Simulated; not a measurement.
The system is Ta2O5.

```
Ta O
1.0
     3.40078    0.00000    0.00000
    -0.00806    3.86025    0.00000
    -0.69986   -0.10829    8.18171
Ta O
2 5
Direct
  0.51129 0.99623 0.53826
  0.90726 0.00856 0.98015
  0.58029 0.00034 0.77399
  0.98289 0.98619 0.43012
  0.47247 0.00858 0.10143
  0.49368 0.49348 0.54791
  0.99212 0.50661 0.95813
```

The cell comes from a database or a generator and needn't be the stable form of this composition.

* Program: an electronic-structure code
* Task: relaxation of cell and atoms
* Functional: PBEsol
* Potentials or basis: built-in PAW
* Cutoff: 420 eV (not typed: the program's choice for these potentials)
* k mesh: 8 × 7 × 4
* Occupations: fermi-dirac, width 0.05 eV
* Spin: no spin polarisation

At the start: volume 15.34 Å³/atom.

Problem. Where does the relaxation end?

Solution. It ends after 24 steps and the volume is 13.78 Å³/atom (-10.2 %); space group C2/m (No. 12, to 0.05 Å).

Step by step:
| step | energy change (eV) | largest force (eV/Å) | volume (Å³) |
| --- | --- | --- | --- |
| 1 | 0.0000 | 0.4311 | 107.41 |
| 2 | -0.0799 | 0.1382 | 102.63 |
| 3 | -0.0881 | 0.0894 | 102.48 |
| 4 | -0.1539 | 0.2309 | 100.05 |
| 5 | -0.3505 | 0.9103 | 96.99 |
| 6 | -0.7208 | 1.5557 | 94.12 |
| 7 | -0.9138 | 1.0835 | 94.30 |
| 8 | -1.0100 | 0.5714 | 94.01 |
| 9 | -1.0679 | 0.1329 | 95.65 |
| 10 | -1.0772 | 0.0256 | 95.85 |
| 11 | -1.0775 | 0.0061 | 95.89 |
| 12 | -1.1557 | 0.0105 | 95.89 |
| 13 | -1.1663 | 0.0556 | 96.35 |
| 14 | -1.1668 | 0.0520 | 96.32 |
| 15 | -1.1667 | 0.0129 | 96.36 |
| 16 | -1.1668 | 0.0130 | 96.36 |
| 17 | -1.1671 | 0.0185 | 96.36 |
| 18 | -1.1670 | 0.0133 | 96.39 |
| 19 | -1.1673 | 0.0170 | 96.38 |
| 20 | -1.1675 | 0.0312 | 96.42 |
| 21 | -1.1676 | 0.0012 | 96.43 |
| 22 | -1.1714 | 0.0014 | 96.43 |
| 23 | -1.1715 | 0.0023 | 96.48 |
| 24 | -1.1718 | 0.0024 | 96.48 |

Final structure:
```
CELL_PARAMETERS angstrom
3.82886 0.00492 -0.27131
-0.00349 3.86991 0.02097
-1.44084 -0.06649 6.61281
ATOMIC_POSITIONS crystal
Ta 0.55902 0.97900 0.46905
Ta 0.85237 0.02100 0.05379
O 0.70568 0.00000 0.76143
O 0.01996 0.99880 0.39105
O 0.39146 0.00120 0.13180
O 0.55478 0.49374 0.46270
O 0.85673 0.50626 0.06017
```

Caveat: the plane-wave basis is chosen anew once the cell has moved, so the energies of steps on either side of that aren't comparable; the pressure holds a Pulay correction of +0.7 GPa for the finite cutoff; the PAW data sets come from PBE, with cores solved anew for the run's functional, which leaves a small shift of forces and pressure.

A run of the PBEsol cell relaxation behind this (7 atoms in its input) took 5.6 min of wall time on 4 threads of Arm Neoverse V2, with a peak memory of 0.65 GiB. The command was `dft run input.yaml --threads 4 --pin off --max-ram 11264MiB --backend cpu --events-out ev --progress --plain --runs-dir out`. The host was shared, and the program was a development build.
